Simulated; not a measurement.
A run of the program is set up as follows.

input.yaml

```yaml
crystal:
  lattice:
    - [0.0, 2.8304, 2.8304]
    - [2.8304, 0.0, 2.8304]
    - [2.8304, 2.8304, 0.0]
  atoms:
    - { symbol: As, position: [0.75, 0.75, 0.75] }
    - { symbol: Al, position: [0.0, 0.0, 0.0] }
hamiltonian:
  xc: r2scan0
  pseudopotentials: { kind: paw }
kpoints:
  mp_grid: { grid: [4, 4, 4] }
  band_path:
    path:
      - [[0.0, 0.0, 0.0], [0.5, 0.0, 0.5], [0.5, 0.25, 0.75], [0.375, 0.375, 0.75], [0.0, 0.0, 0.0], [0.5, 0.5, 0.5], [0.625, 0.25, 0.625], [0.5, 0.25, 0.75], [0.5, 0.5, 0.5], [0.375, 0.375, 0.75]]
      - [[0.625, 0.25, 0.625], [0.5, 0.0, 0.5]]
    npoints: 4
scf:
  occupations: { method: fermi_dirac, width: 0.05 }
  n_extra_bands: 6
output:
  forces: true
  stress: true
  eigenvalues: true
  fatbands: false
```

Potentials or basis: built-in PAW.

Launch:

```sh
$ dft run input.yaml --threads 2 --pin off --max-ram 5632MiB --backend cpu --events-out ev --progress --plain --runs-dir out
```

What does it give for the band gap along the path?

2.97 eV, indirect (least direct gap 4.01 eV).

Estimate the band gap on the k mesh.

2.97 eV, indirect (least direct gap 4.01 eV).

Levels at the corners of the path, in eV from the valence-band top:
```tsv
point	band 6	band 7	band 8	band 9	band 10	band 11	band 12	band 13
Γ	-13.41	0.00	0.00	0.00	4.01	6.12	6.12	6.12
X	-11.12	-6.09	-2.46	-2.46	2.97	3.92	12.90	12.90
W	-11.09	-5.68	-3.56	-3.11	6.04	7.70	7.79	7.95
K	-11.16	-5.78	-3.82	-2.03	3.86	6.84	10.44	10.68
Γ	-13.41	0.00	0.00	0.00	4.01	6.12	6.12	6.12
L	-11.76	-6.27	-0.93	-0.93	3.93	6.51	6.51	9.79
U	-11.16	-5.78	-3.82	-2.03	3.86	6.84	10.44	10.68
W	-11.09	-5.68	-3.56	-3.11	6.04	7.70	7.79	7.95
L	-11.76	-6.27	-0.93	-0.93	3.93	6.51	6.51	9.79
K	-11.16	-5.78	-3.82	-2.03	3.86	6.84	10.44	10.68
U	-11.16	-5.78	-3.82	-2.03	3.86	6.84	10.44	10.68
X	-11.12	-6.09	-2.46	-2.46	2.97	3.92	12.90	12.90
```

Caveat: the k mesh is coarse (spacing up to 0.48 Å⁻¹), so the values aren't converged, least of all with exact exchange.

The r2SCAN0 band structure behind this (2 atoms in its input) needed 6.9 min on 2 threads of Intel Xeon at 2.5 GHz (Skylake/Cascade Lake), with a peak memory of 0.82 GiB. The host was shared, and the program was a development build.
